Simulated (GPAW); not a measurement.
# Al2Cu (P4/mmm) in GPAW: a series of runs

The runs below take Al2Cu through relaxation of cell and atoms, with PBEsol.

All numbers are computed with GPAW 26.7.0; they aren't measurements. Logs are shortened: lines on timing, memory, paths and dates and some standing lists are left out, and cuts for length are marked. The log counts tension as positive stress, the text compression.

## 1. The structure

It takes space group P4/mmm (No. 123, tetragonal). Conventional cell: a = 4.105 Å, b = 4.105 Å, c = 2.891 Å, α = 90.00°, β = 90.00°, γ = 90.00°. Cu (site symmetry 4/mmm) has 8 Al at 2.51 Å as nearest neighbours. Al (site symmetry mmm) is surrounded by 4 Cu at 2.51 Å.

The cell comes from a database or a generator and needn't be the stable form of this composition.

## 2. Relaxation of cell and atoms, PBEsol, target pressure 20 GPa, at which the enthalpy is minimised

The input, run.py:

```python
from ase import Atoms
from ase.filters import FrechetCellFilter
from ase.io import write
from ase.optimize import BFGS
from ase.units import GPa
from gpaw import GPAW, PW, setup_paths

setup_paths.insert(0, '.')

atoms = Atoms(['Cu', 'Al', 'Al'],
              cell=[[4.105182, 0.0, 0.0],
                    [0.0, 4.105182, 0.0],
                    [0.0, 0.0, 2.891313]],
              scaled_positions=[[0.0, 0.0, 0.0],
                                [0.0, 0.5, 0.5],
                                [0.5, 0.0, 0.5]],
              pbc=True)

calc = GPAW(mode=PW(600),
            xc='PBEsol',
            kpts={'size': (6, 6, 8), 'gamma': True},
            occupations={'name': 'fermi-dirac', 'width': 0.05},
            nbands=20,
            convergence={'density': 1e-05, 'forces': 0.0001},
            maxiter=150,
            txt='gpaw.txt')
atoms.calc = calc
opt = BFGS(FrechetCellFilter(atoms, scalar_pressure=20 * GPa), trajectory='relax.traj', logfile='-')
done = opt.run(fmax=0.02, steps=60)
calc.write('gs.gpw')
write('result.traj', atoms)
print('Converged:', done)
print('Cell:', atoms.cell.cellpar().round(4))
print('Volume:', round(atoms.get_volume(), 4))
print(atoms.get_scaled_positions().round(5))
```

Potentials or basis: PAW data sets generated in the run's folder for this functional, pw.

Launch:

```bash
> gpaw-setup -f PBEsol Al Cu
> OMP_NUM_THREADS=1 python run.py
```

gpaw.txt:

```text
__  _  _
 | _ |_)|_||  |
 |__||  | ||/\| - 26.7.0

Input parameters:
  mode=PW(ecut=600.0),
  convergence={'density': 1e-05, 'forces': 0.0001},
  kpts=MonkhorstPack(size=(6, 6, 8), gamma=True),
  maxiter=150,
  nbands=20,
  occupations=Occupations(name='fermi-dirac', width=0.05),
  xc=XC(name='PBEsol')

Diagonalizing LCAO Hamiltonian
Converting LCAO to pw mode
    .---------.
   /|         |
  / |         |
 *  |         |
 |Al.---------.
 | /  Al     /
 |/         /
 Cu--------*

Atoms  # Å, Bohr magnetons
|   | symbol |        x |        y |        z |    initial magnetic moments |
|---|--------|----------|----------|----------|-----------------------------|
| 0 |     Cu | 0.000000 | 0.000000 | 0.000000 | ( 0.0000,  0.0000,  0.0000) |
| 1 |     Al | 0.000000 | 2.052591 | 1.445656 | ( 0.0000,  0.0000,  0.0000) |
| 2 |     Al | 2.052591 | 0.000000 | 1.445656 | ( 0.0000,  0.0000,  0.0000) |

Unit cell  # Å
| periodic |        x |        y |        z |  lengths |    angles |
|----------|----------|----------|----------|----------|-----------|
|      yes | 4.105182 | 0.000000 | 0.000000 | 4.105182 | 90.000000 |
|      yes | 0.000000 | 4.105182 | 0.000000 | 4.105182 | 90.000000 |
|      yes | 0.000000 | 0.000000 | 2.891313 | 2.891313 | 90.000000 |

Number of symmetries: 16
Symmetry operations  # r_c * U_cc + t_c -> r_c
|    | kind |            matrix            |
|----|------|------------------------------|
|  0 |  E   |  1, 0, 0,  0, 1, 0,  0, 0, 1 |
|  1 |  σ   |  1, 0, 0,  0, 1, 0,  0, 0,-1 |
|  2 |  σ   |  1, 0, 0,  0,-1, 0,  0, 0, 1 |
|  3 |  C2  |  1, 0, 0,  0,-1, 0,  0, 0,-1 |
|  4 |  σ   |  0, 1, 0,  1, 0, 0,  0, 0, 1 |
|  5 |  C2  |  0, 1, 0,  1, 0, 0,  0, 0,-1 |
|  6 |  C4  |  0, 1, 0, -1, 0, 0,  0, 0, 1 |
|  7 |  S4  |  0, 1, 0, -1, 0, 0,  0, 0,-1 |
|  8 |  C4  |  0,-1, 0,  1, 0, 0,  0, 0, 1 |
|  9 |  S4  |  0,-1, 0,  1, 0, 0,  0, 0,-1 |
| 10 |  σ   |  0,-1, 0, -1, 0, 0,  0, 0, 1 |
| 11 |  C2  |  0,-1, 0, -1, 0, 0,  0, 0,-1 |
| 12 |  σ   | -1, 0, 0,  0, 1, 0,  0, 0, 1 |
| 13 |  C2  | -1, 0, 0,  0, 1, 0,  0, 0,-1 |
| 14 |  C2  | -1, 0, 0,  0,-1, 0,  0, 0, 1 |
| 15 |  i   | -1, 0, 0,  0,-1, 0,  0, 0,-1 |
[... 134 lines left out ...]
SCF iterations
|iter     | |      energy | eigst |  dens |force |
|---------|-|-------------|-------|-------|------|
|iter:   1| |  -15.126938 | +0.43 |       |      |
|iter:   2| |  -13.427219 | -1.54 | -0.71 |      |
|iter:   3| |  -12.599336 | -1.49 | -0.89 |      |
|iter:   4| |  -12.495440 | -2.55 | -1.17 |      |
|iter:   5| |  -12.462993 | -2.96 | -1.43 |      |
|iter:   6| |  -12.459350 | -3.92 | -1.97 |      |
|iter:   7| |  -12.458904c| -4.16 | -2.27 |      |
|iter:   8| |  -12.458893c| -5.45 | -3.14 |      |
|iter:   9| |  -12.458901c| -6.56 | -3.71 |      |
|iter:  10| |  -12.458897c| -7.45c| -3.99 |      |
|iter:  11| |  -12.458896c| -8.34c| -4.47 |      |
|iter:  12| |  -12.458896c| -7.54c| -4.90 |      |
|iter:  13| |  -12.458896c| -9.09c| -5.81c|      |
|iter:  14| |  -12.458896c|-10.12c| -6.38c|-24.48c|

Converged in 14 steps
Energy contributions relative to reference atoms: (reference = -58164.735944)

Energy contributions:
  Kinetic:         -10.412274
  Coulomb:          10.398934
  Zero:              0.069915
  External:          0.000000
  Xc:              -12.510536
  Entropy:          -0.009869
  Spinorbit:         0.000000
  ----------------------------
  Free energy:     -12.463831
  Extrapolated:    -12.458896

dipole moment: (-16.135110, -16.135110, -6.401330)  # |e|*Ang

Fermi level: 6.684
Eigenvalues  # (at kpt = [0.000, 0.000, 0.000])
| band index |      eig [eV] | occ [0-2] |
|------------|---------------|-----------|
|          0 |        -3.934 |     2.000 |
|          1 |         1.213 |     2.000 |
|          2 |         1.710 |     2.000 |
|          3 |         2.370 |     2.000 |
|          4 |         2.566 |     2.000 |
|          5 |         2.566 |     2.000 |
[... 9 lines left out ...]
|         15 |        18.967 |     0.000 |
|         16 |        19.060 |     0.000 |
|        ... |               |           |
|         19 |        22.370 |     0.000 |

No gap
No difference between direct/indirect transitions

Stress tensor  # eV/Ang^3
|        x |        y |        z |
|----------|----------|----------|
| 0.005527 | 0.000000 | 0.000000 |
| 0.000000 | 0.005527 | 0.000000 |
| 0.000000 | 0.000000 | 0.019441 |

Forces  # eV/Ang
|        x |       y |       z |
|----------|---------|---------|
|  0.00000 | 0.00000 | 0.00000 |  # Cu   0
| -0.00000 | 0.00000 | 0.00000 |  # Al   1
|  0.00000 | 0.00000 | 0.00000 |  # Al   2

Interpolating wave functions to new cell
   .---------.
  /|         |
 * |         |
 |Al         |
 | .--Al-----.
 |/         /
 Cu--------*

Atoms  # Å, Bohr magnetons
|   | symbol |         x |        y |        z |    initial magnetic moments |
|---|--------|-----------|----------|----------|-----------------------------|
| 0 |     Cu |  0.000000 | 0.000000 | 0.000000 | ( 0.0000,  0.0000,  0.0000) |
| 1 |     Al | -0.000000 | 2.032000 | 1.429615 | ( 0.0000,  0.0000,  0.0000) |
| 2 |     Al |  2.032000 | 0.000000 | 1.429615 | ( 0.0000,  0.0000,  0.0000) |

Unit cell  # Å
| periodic |        x |        y |        z |  lengths |    angles |
|----------|----------|----------|----------|----------|-----------|
|      yes | 4.064001 | 0.000000 | 0.000000 | 4.064001 | 90.000000 |
|      yes | 0.000000 | 4.064001 | 0.000000 | 4.064001 | 90.000000 |
|      yes | 0.000000 | 0.000000 | 2.859230 | 2.859230 | 90.000000 |

Number of symmetries: 16
Symmetry operations  # r_c * U_cc + t_c -> r_c
|    | kind |            matrix            |
|----|------|------------------------------|
|  0 |  E   |  1, 0, 0,  0, 1, 0,  0, 0, 1 |
|  1 |  σ   |  1, 0, 0,  0, 1, 0,  0, 0,-1 |
|  2 |  σ   |  1, 0, 0,  0,-1, 0,  0, 0, 1 |
|  3 |  C2  |  1, 0, 0,  0,-1, 0,  0, 0,-1 |
|  4 |  σ   |  0, 1, 0,  1, 0, 0,  0, 0, 1 |
|  5 |  C2  |  0, 1, 0,  1, 0, 0,  0, 0,-1 |
|  6 |  C4  |  0, 1, 0, -1, 0, 0,  0, 0, 1 |
|  7 |  S4  |  0, 1, 0, -1, 0, 0,  0, 0,-1 |
|  8 |  C4  |  0,-1, 0,  1, 0, 0,  0, 0, 1 |
|  9 |  S4  |  0,-1, 0,  1, 0, 0,  0, 0,-1 |
| 10 |  σ   |  0,-1, 0, -1, 0, 0,  0, 0, 1 |
| 11 |  C2  |  0,-1, 0, -1, 0, 0,  0, 0,-1 |
| 12 |  σ   | -1, 0, 0,  0, 1, 0,  0, 0, 1 |
| 13 |  C2  | -1, 0, 0,  0, 1, 0,  0, 0,-1 |
| 14 |  C2  | -1, 0, 0,  0,-1, 0,  0, 0, 1 |
| 15 |  i   | -1, 0, 0,  0,-1, 0,  0, 0,-1 |
[... 171 lines left out ...]
|          1 |         1.380 |     2.000 |
|          2 |         1.850 |     2.000 |
|          3 |         2.549 |     2.000 |
|          4 |         2.758 |     2.000 |
|          5 |         2.758 |     2.000 |
[... 9 lines left out ...]
|         15 |        19.681 |     0.000 |
|         16 |        19.792 |     0.000 |
|        ... |               |           |
|         19 |        23.047 |     0.000 |

No gap
No difference between direct/indirect transitions

Stress tensor  # eV/Ang^3
|         x |         y |        z |
|-----------|-----------|----------|
| -0.013193 |  0.000000 | 0.000000 |
|  0.000000 | -0.013193 | 0.000000 |
|  0.000000 |  0.000000 | 0.002104 |

Forces  # eV/Ang
|        x |       y |       z |
|----------|---------|---------|
| -0.00000 | 0.00000 | 0.00000 |  # Cu   0
|  0.00000 | 0.00000 | 0.00000 |  # Al   1
|  0.00000 | 0.00000 | 0.00000 |  # Al   2

Interpolating wave functions to new cell

         Al
            Al

       Cu

Atoms  # Å, Bohr magnetons
|   | symbol |         x |        y |        z |    initial magnetic moments |
|---|--------|-----------|----------|----------|-----------------------------|
| 0 |     Cu | -0.000000 | 0.000000 | 0.000000 | ( 0.0000,  0.0000,  0.0000) |
| 1 |     Al | -0.000000 | 1.929233 | 1.347697 | ( 0.0000,  0.0000,  0.0000) |
| 2 |     Al |  1.929233 | 0.000000 | 1.347697 | ( 0.0000,  0.0000,  0.0000) |

Unit cell  # Å
| periodic |         x |         y |         z |  lengths |    angles |
|----------|-----------|-----------|-----------|----------|-----------|
|      yes |  3.858467 | -0.000000 | -0.000000 | 3.858467 | 90.000000 |
|      yes |  0.000000 |  3.858467 |  0.000000 | 3.858467 | 90.000000 |
|      yes | -0.000000 | -0.000000 |  2.695395 | 2.695395 | 90.000000 |
[... 221 lines left out ...]
Forces  # eV/Ang
|        x |        y |       z |
|----------|----------|---------|
|  0.00000 |  0.00000 | 0.00000 |  # Cu   0
| -0.00000 |  0.00000 | 0.00000 |  # Al   1
|  0.00000 | -0.00000 | 0.00000 |  # Al   2

Interpolating wave functions to new cell

         Al
            Al

       Cu

Atoms  # Å, Bohr magnetons
|   | symbol |         x |        y |         z |    initial magnetic moments |
|---|--------|-----------|----------|-----------|-----------------------------|
| 0 |     Cu | -0.000000 | 0.000000 | -0.000000 | ( 0.0000,  0.0000,  0.0000) |
| 1 |     Al | -0.000000 | 1.948696 |  1.361348 | ( 0.0000,  0.0000,  0.0000) |
| 2 |     Al |  1.948696 | 0.000000 |  1.361348 | ( 0.0000,  0.0000,  0.0000) |

Unit cell  # Å
| periodic |         x |         y |         z |  lengths |    angles |
|----------|-----------|-----------|-----------|----------|-----------|
|      yes |  3.897393 | -0.000000 | -0.000000 | 3.897393 | 90.000000 |
|      yes |  0.000000 |  3.897393 |  0.000000 | 3.897393 | 90.000000 |
|      yes | -0.000000 |  0.000000 |  2.722695 | 2.722695 | 90.000000 |

Number of symmetries: 16
Symmetry operations  # r_c * U_cc + t_c -> r_c
|    | kind |            matrix            |
|----|------|------------------------------|
|  0 |  E   |  1, 0, 0,  0, 1, 0,  0, 0, 1 |
|  1 |  σ   |  1, 0, 0,  0, 1, 0,  0, 0,-1 |
|  2 |  σ   |  1, 0, 0,  0,-1, 0,  0, 0, 1 |
|  3 |  C2  |  1, 0, 0,  0,-1, 0,  0, 0,-1 |
|  4 |  σ   |  0, 1, 0,  1, 0, 0,  0, 0, 1 |
|  5 |  C2  |  0, 1, 0,  1, 0, 0,  0, 0,-1 |
|  6 |  C4  |  0, 1, 0, -1, 0, 0,  0, 0, 1 |
|  7 |  S4  |  0, 1, 0, -1, 0, 0,  0, 0,-1 |
|  8 |  C4  |  0,-1, 0,  1, 0, 0,  0, 0, 1 |
|  9 |  S4  |  0,-1, 0,  1, 0, 0,  0, 0,-1 |
| 10 |  σ   |  0,-1, 0, -1, 0, 0,  0, 0, 1 |
| 11 |  C2  |  0,-1, 0, -1, 0, 0,  0, 0,-1 |
| 12 |  σ   | -1, 0, 0,  0, 1, 0,  0, 0, 1 |
| 13 |  C2  | -1, 0, 0,  0, 1, 0,  0, 0,-1 |
| 14 |  C2  | -1, 0, 0,  0,-1, 0,  0, 0, 1 |
[... 199 lines left out ...]
Forces  # eV/Ang
|        x |        y |       z |
|----------|----------|---------|
| -0.00000 | -0.00000 | 0.00000 |  # Cu   0
| -0.00000 | -0.00000 | 0.00000 |  # Al   1
| -0.00000 | -0.00000 | 0.00000 |  # Al   2

Interpolating wave functions to new cell

         Al
            Al

       Cu

Atoms  # Å, Bohr magnetons
|   | symbol |         x |        y |         z |    initial magnetic moments |
|---|--------|-----------|----------|-----------|-----------------------------|
| 0 |     Cu | -0.000000 | 0.000000 | -0.000000 | ( 0.0000,  0.0000,  0.0000) |
| 1 |     Al | -0.000000 | 1.947456 |  1.358677 | ( 0.0000,  0.0000,  0.0000) |
| 2 |     Al |  1.947456 | 0.000000 |  1.358677 | ( 0.0000,  0.0000,  0.0000) |

Unit cell  # Å
| periodic |         x |         y |        z |  lengths |    angles |
|----------|-----------|-----------|----------|----------|-----------|
|      yes |  3.894911 | -0.000000 | 0.000000 | 3.894911 | 90.000000 |
|      yes |  0.000000 |  3.894911 | 0.000000 | 3.894911 | 90.000000 |
|      yes | -0.000000 |  0.000000 | 2.717353 | 2.717353 | 90.000000 |

Number of symmetries: 16
Symmetry operations  # r_c * U_cc + t_c -> r_c
|    | kind |            matrix            |
|----|------|------------------------------|
|  0 |  E   |  1, 0, 0,  0, 1, 0,  0, 0, 1 |
|  1 |  σ   |  1, 0, 0,  0, 1, 0,  0, 0,-1 |
|  2 |  σ   |  1, 0, 0,  0,-1, 0,  0, 0, 1 |
|  3 |  C2  |  1, 0, 0,  0,-1, 0,  0, 0,-1 |
|  4 |  σ   |  0, 1, 0,  1, 0, 0,  0, 0, 1 |
|  5 |  C2  |  0, 1, 0,  1, 0, 0,  0, 0,-1 |
|  6 |  C4  |  0, 1, 0, -1, 0, 0,  0, 0, 1 |
|  7 |  S4  |  0, 1, 0, -1, 0, 0,  0, 0,-1 |
|  8 |  C4  |  0,-1, 0,  1, 0, 0,  0, 0, 1 |
|  9 |  S4  |  0,-1, 0,  1, 0, 0,  0, 0,-1 |
| 10 |  σ   |  0,-1, 0, -1, 0, 0,  0, 0, 1 |
| 11 |  C2  |  0,-1, 0, -1, 0, 0,  0, 0,-1 |
| 12 |  σ   | -1, 0, 0,  0, 1, 0,  0, 0, 1 |
| 13 |  C2  | -1, 0, 0,  0, 1, 0,  0, 0,-1 |
| 14 |  C2  | -1, 0, 0,  0,-1, 0,  0, 0, 1 |
[... 1174 lines left out ...]
Stress tensor  # eV/Ang^3
|         x |         y |         z |
|-----------|-----------|-----------|
| -0.125482 |  0.000000 |  0.000000 |
|  0.000000 | -0.125482 |  0.000000 |
|  0.000000 |  0.000000 | -0.125895 |

Forces  # eV/Ang
|        x |        y |       z |
|----------|----------|---------|
| -0.00000 |  0.00000 | 0.00000 |  # Cu   0
|  0.00000 |  0.00000 | 0.00000 |  # Al   1
|  0.00000 | -0.00000 | 0.00000 |  # Al   2

# Writing to gs.gpw (mode='')
```

Wall time 2.9 min (1 thread of Arm Neoverse V2, shared host); peak memory 0.34 GiB.

What came out:

```yaml
Free_energy: -12.1159 eV
Relaxed_volume: 13.74 Å³/atom
Relaxed_cell: a = 3.919 Å, b = 3.919 Å, c = 2.684 Å, α = 90.00°, β = 90.00°, γ = 90.00°
Space_group_after_relaxing_to_0.05_Å: P4/mmm (No. 123)
Energy_change_on_relaxing_the_enthalpy_is_what_falls: +115.1 meV/atom
Ionic_steps: 9
Pressure_after_relaxing: 20.1 GPa
Band_gap_on_the_k_mesh: none (metal or under the smearing width)
```

Step by step:
| step | energy change (eV) | largest force (eV/Å) | pressure (GPa) | volume (Å³) |
| --- | --- | --- | --- | --- |
| 1 | 0.0000 | 0.0000 | -1.63 | 48.73 |
| 2 | -0.0020 | 0.0000 | 1.30 | 47.22 |
| 3 | 0.5040 | 0.0000 | 25.12 | 40.13 |
| 4 | 0.3336 | 0.0000 | 19.41 | 41.36 |
| 5 | 0.3493 | 0.0000 | 19.99 | 41.22 |
| 6 | 0.3672 | 0.0000 | 20.69 | 41.07 |
| 7 | 0.3753 | 0.0000 | 21.09 | 40.98 |
| 8 | 0.3625 | 0.0000 | 20.72 | 41.08 |
| 9 | 0.3453 | 0.0000 | 20.13 | 41.21 |

Final structure:
```
Cu Al
1.0
     3.91854    0.00000    0.00000
     0.00000    3.91854    0.00000
     0.00000    0.00000    2.68383
Cu Al
1 2
Direct
  0.00000 0.00000 0.00000
  0.00000 0.50000 0.50000
  0.50000 0.00000 0.50000
```

Levels at points of the mesh, in eV from the Fermi level:
```
           k point  band 5  band 6  band 7  band 8  band 9  band 10  band 11  band 12  band 13  band 14
(0.00, 0.00, 0.00)   -4.85   -4.85   -3.10   -3.10    0.07     0.47     6.50     6.50     7.07     7.39
(0.00, 0.00, 0.50)   -5.75   -4.93   -3.46    2.42    2.42     2.63     2.95     2.95     2.99     5.22
(0.50, 0.00, 0.00)   -5.27   -4.87   -4.84   -1.68    1.40     1.47     2.09     8.51     8.86    10.01
(0.50, 0.00, 0.50)   -5.03   -5.01   -3.79   -2.78   -1.73     3.85     3.97     4.93     5.92     6.57
(0.50, 0.50, 0.00)   -5.29   -5.16   -4.86   -4.86   -3.00     8.69     8.69    10.62    10.92    11.06
(0.50, 0.50, 0.50)   -4.75   -4.11   -2.84   -2.84   -1.06    -0.95     0.45     0.45     1.99    13.16
```

Caveat: with this Cu data set, volumes or pressures lay over 1.5 % or 2 GPa off other programs in two to four cells of ten; the real-space grid changes only in steps as the cell moves; the volume moved by over 15 % at a fixed basis, so the end points are rough.

## 3. Relaxation of cell and atoms, PBEsol, target pressure 30 GPa, at which the enthalpy is minimised

run.py, as its differences from that of step 2:

```diff
@@ -27,3 +27,3 @@
 atoms.calc = calc
-opt = BFGS(FrechetCellFilter(atoms, scalar_pressure=20 * GPa), trajectory='relax.traj', logfile='-')
+opt = BFGS(FrechetCellFilter(atoms, scalar_pressure=30 * GPa), trajectory='relax.traj', logfile='-')
 done = opt.run(fmax=0.02, steps=60)
```

Potentials or basis: PAW data sets generated in the run's folder for this functional, pw.

Launch:

```bash
> gpaw-setup -f PBEsol Al Cu
> OMP_NUM_THREADS=1 python run.py
```

Run time: 2.8 min. Hardware: 1 thread of Arm Neoverse V2, shared host; peak memory 0.32 GiB.

Results (log left out):

- Free energy: -11.8062 eV
- Relaxed volume: 13.07 Å³/atom
- Relaxed cell: a = 3.850 Å, b = 3.850 Å, c = 2.645 Å, α = 90.00°, β = 90.00°, γ = 90.00°
- Space group after relaxing (to 0.05 Å): P4/mmm (No. 123)
- Energy change on relaxing (the enthalpy is what falls): +218.3 meV/atom
- Ionic steps: 9
- Pressure after relaxing: 30.0 GPa
- Band gap on the k mesh: none (metal or under the smearing width)

The path:
```tsv
step	energy change (eV)	largest force (eV/Å)	pressure (GPa)	volume (Å³)
1	0.0000	0.0000	-1.63	48.73
2	0.0069	0.0000	2.80	46.54
3	0.7915	0.0000	33.72	38.56
4	0.6470	0.0000	29.52	39.29
5	0.6595	0.0000	29.91	39.22
6	0.6882	0.0000	30.89	39.05
7	0.6818	0.0000	30.79	39.08
8	0.6626	0.0000	30.23	39.18
9	0.6549	0.0000	30.00	39.22
```

Final structure:
```
CELL_PARAMETERS angstrom
3.85036 0.00000 0.00000
0.00000 3.85036 0.00000
0.00000 0.00000 2.64546
ATOMIC_POSITIONS crystal
Cu 0.00000 0.00000 0.00000
Al 0.00000 0.50000 0.50000
Al 0.50000 0.00000 0.50000
```

Levels at points of the mesh, in eV from the Fermi level:
```
           k point  band 7  band 8  band 9  band 10  band 11  band 12
(0.00, 0.00, 0.00)   -3.20   -3.20    0.28     0.44     6.80     6.80
(0.00, 0.00, 0.50)   -3.57    2.38    2.38     2.81     2.96     3.10
(0.50, 0.00, 0.00)   -5.06   -1.74    1.46     1.51     2.31     8.69
(0.50, 0.00, 0.50)   -3.97   -2.86   -1.75     3.91     4.08     5.13
(0.50, 0.50, 0.00)   -5.07   -5.07   -3.12     8.81     8.81    10.84
(0.50, 0.50, 0.50)   -2.95   -2.95   -1.15    -0.97     0.63     0.63
```

Caveat: with this Cu data set, volumes or pressures lay over 1.5 % or 2 GPa off other programs in two to four cells of ten; the real-space grid changes only in steps as the cell moves; the volume moved by over 15 % at a fixed basis, so the end points are rough.
